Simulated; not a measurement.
The system is ScRu.

```
CELL_PARAMETERS angstrom
3.20300 0.00000 0.00000
0.00000 3.20300 0.00000
0.00000 0.00000 3.20300
ATOMIC_POSITIONS crystal
Ru 0.00000 0.00000 0.00000
Sc 0.50000 0.50000 0.50000
```

- Program: an electronic-structure code
- Task: single point
- Functional: PBE
- Potentials or basis: built-in PAW
- Cutoff: 420 eV (not typed: the program's choice for these potentials)
- k mesh: 8 × 8 × 8
- Occupations: fermi-dirac, width 0.05 eV
- Spin: no spin polarisation

On this cell: pressure 0.9 GPa; largest force zero by symmetry; band gap on the k mesh none (metal or under the smearing width).

The same run follows on a disturbed copy (atoms moved at random, drawn with an rms of 0.05 Å):

```
Ru Sc
1.0
     3.20300    0.00000    0.00000
     0.00000    3.20300    0.00000
     0.00000    0.00000    3.20300
Ru Sc
1 1
Direct
  0.99781 0.00767 0.99266
  0.50675 0.49700 0.50313
```

Question: What does the disturbed cell give?

Answer: The energy (extrapolated to zero smearing) moves by +4.1 meV/atom; pressure 1.0 GPa; largest force 0.295 eV/Å; band gap on the k mesh none (metal or under the smearing width).

Forces on the atoms (eV/Å):
```
Ru   0.151 -0.180  0.177
Sc  -0.151  0.180 -0.177
```

Of two timed runs behind this (PBE single point; inputs of 2 atoms), the shorter took 1.4 s of wall time and the longer 7.7 s, on one thread of Intel Xeon Platinum 8488C (Sapphire Rapids). Launch command: `dft run input.yaml --threads 1 --pin off --max-ram 2560MiB --backend cpu --events-out ev --progress --plain --runs-dir out`. The hosts were shared, and the program was a development build.
